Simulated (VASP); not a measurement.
# Settings for YN: self-consistent run

YN, P1 (no. 1), 2 atoms in the cell. PBE; PAW potentials Y_sv, N (PBE set). VASP 6.6.1. The atoms are moved at random off their ideal places.

Wanted: energy within 1 meV/atom; forces within 0.005 eV/Å; pressure within 0.1 GPa.

POSCAR:
```
YN
1.0
    0.0000000000      2.4385000000      2.4385000000
    2.4385000000      0.0000000000      2.4385000000
    2.4385000000      2.4385000000      0.0000000000
Y N
1 1
Direct
   -0.0043640000      0.0024950000      0.0017160000
    0.5037080000      0.5005960000      0.4984190000
```

## FFT grids and symmetry tolerance typed by hand

| FFT grids and symmetry tolerance typed by hand | Energy less reference (meV/atom) | Forces, largest deviation (eV/Å) | Pressure (GPa) | SCF iterations | Time (s) |
|---|---|---|---|---|---|
| default | 0.0 | 0.0000 | 2.22 | 16 | 25 |
| NGX, NGY, NGZ = 32, 32, 32 | 0.0 | 0.0000 | 2.22 | 16 | 48 |
| NGX, NGY, NGZ = 20, 20, 20 | 0.0 | 0.0001 | 2.23 | 16 | 25 |
| NGX, NGY, NGZ = 16, 16, 16 | -3.3 | 0.0002 | 2.32 | 16 | 14 |
| NGX, NGY, NGZ = 14, 14, 14 | -2.0 | 0.0003 | 1.83 | 16 | 12 |
| NGXF, NGYF, NGZF = 36, 36, 36 | 0.0 | 0.0001 | 2.22 | 16 | 23 |
| NGXF, NGYF, NGZF = 72, 72, 72 | 0.0 | 0.0000 | 2.22 | 16 | 28 |
| SYMPREC = 0.001 | crashed | crashed | crashed | 5 | 4.8 |
| SYMPREC = 1e-08 | 0.0 | 0.0000 | 2.22 | 16 | 24 |
| EWALD_CUTOFF = 2.0 | -2969.3 | 0.0330 | 58.84 | 16 | 24 |
| EWALD_CUTOFF = 8.0 | 0.0 | 0.0000 | 2.22 | 16 | 24 |

VASP's message at the runs that stop: VERY BAD NEWS! internal error in subroutineRHOSYG:stars are not distinct, try to increase SYMPREC to e.g. 1E-4 1.

## Question

For each series: keep the first row unless others stay within half of the tolerance and take at least 30 % less time, and then take the fastest.

## Answer

- FFT grids and symmetry tolerance typed by hand: default

## The input

INCAR:
```
ALGO = Normal ; EDIFF = 1E-7
ENCUT = 450 ; ISIF = 2
ISMEAR = 0 ; LASPH = True
LCHARG = False ; LREAL = False
LWAVE = False ; NELM = 100
PREC = Accurate ; SIGMA = 0.02
```

KPOINTS:
```
k-points
0
Gamma
  8 8 8
```

Commands:
```
cat potpaw_PBE.64/Y_sv/POTCAR potpaw_PBE.64/N/POTCAR > POTCAR
mpirun -np 1 vasp_std > vasp.out
```

The chosen input took VASP 6.6.1 25 s on 1 core (Intel Xeon 6975P-C (Granite Rapids)), a shared host.

## An input that fails: an FFT grid typed too coarse

It runs to its end, but against the unchanged starting input it is off by 339.0 meV/atom in the energy, 0.0938 eV/Å in the forces, 5.91 GPa in the pressure.

Changes against the starting input:
```
+ NGX = 10
+ NGY = 10
+ NGZ = 10
```
